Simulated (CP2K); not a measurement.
TiSi:

```
CELL_PARAMETERS angstrom
2.78977 0.00000 0.00000
-0.42506 2.75720 0.00000
0.00000 0.00000 3.80393
ATOMIC_POSITIONS crystal
Ti 0.50000 0.50000 0.00000
Si 0.00000 0.00000 0.50000
```

The cell comes from a database or a generator and needn't be the stable form of this composition.

Base run:

| Property | Result |
| --- | --- |
| Program | CP2K 2026.2 |
| Functional | PBE |
| Potentials or basis | POTENTIAL_UZH Ti GTH-PBE-q12, Si GTH-PBE-q4; TZVP-MOLOPT-PBE-GTH basis |
| Density cutoff | 6123 eV |
| k mesh | 10 × 10 × 7 |
| Occupations | gaussian, width 0.1 eV |
| Spin | no spin polarisation |

Its results: band gap on the k mesh none (metal or under the smearing width); pressure -0.1 GPa.

Question: The run is repeated on the same cell with these changes: functional from PBE to PBEsol; occupations from gaussian, width 0.1 eV to gaussian, width 0.02 eV. What comes out?

Answer: Band gap on the k mesh none (metal or under the smearing width); pressure -3.5 GPa.

Caveats: the basis of atomic orbitals isn't converged, which shifts pressures, moduli and gaps; the potentials were made for another functional, which shifts forces and pressure (some runs).

Wall-clock times with 2 atoms in the input: PBE single point, 63 s; PBEsol single point, 71 s. They ran on one thread of Intel Xeon 6975P-C (Granite Rapids). Launch command: `OMP_NUM_THREADS=1 cp2k.psmp -i tisi_scf.inp -o tisi_scf.out`. Each time covers all that its run computed. The hosts were shared with other jobs.
